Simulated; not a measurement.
# AgI under changes of volume

One of the cells (33.902 Å³/atom); the others are scaled copies at fixed shape and fractional positions:

```
CELL_PARAMETERS angstrom
0.00000 3.23650 3.23650
3.23650 0.00000 3.23650
3.23650 3.23650 0.00000
ATOMIC_POSITIONS crystal
I 0.75000 0.75000 0.75000
Ag 0.00000 0.00000 0.00000
```

Measurements of this composition are mostly on another form, of space group No. 229.

| Item | Value |
| --- | --- |
| Program | unnamed code |
| Functional | r2SCAN |
| Potentials or basis | built-in PAW |
| Cutoff | 500 eV (not typed: the program's choice for these potentials) |
| k mesh | 7 × 7 × 7 |
| Occupations | fermi-dirac, width 0.05 eV |
| Spin | no spin polarisation |

```csv
volume (Å³/atom),energy over the lowest point (meV/atom),pressure (GPa)
31.868,?,?
32.546,27.62,3.3
33.224,15.77,2.4
33.902,7.48,1.6
34.580,2.35,0.9
35.258,0.00,0.2
35.936,0.13,-0.3
```

What does the run at 31.868 Å³/atom give?

Energy over the lowest point 43.47 meV/atom; pressure 4.3 GPa.

Worked out: A Birch-Murnaghan fit of order 3 (a polynomial in V^(-2/3)) to the other rows has its minimum at 35.56 Å³/atom with B0 = V·E''(V) = 29 GPa and B' = 5.4. It gives 43.50 meV/atom at 31.868 Å³/atom, against the run's 43.47, and -dE/dV = 4.3 GPa, against 4.3.

Energies are extrapolated to zero smearing.

Caveats: the PAW data sets come from PBE, with cores solved anew for the run's functional, which leaves a small shift of forces and pressure.

Cost: 7 timed runs behind this (r2SCAN single point; inputs of 2 atoms) needed 8 to 14 s of wall time each (median 9.1 s), on 2 threads of Intel Xeon at 2.5 GHz (Skylake/Cascade Lake). Launch command: `dft run input.yaml --threads 2 --pin off --max-ram 5632MiB --backend cpu --events-out ev --progress --plain --runs-dir out`. The hosts were shared, so the times are rough. The program was a development build.
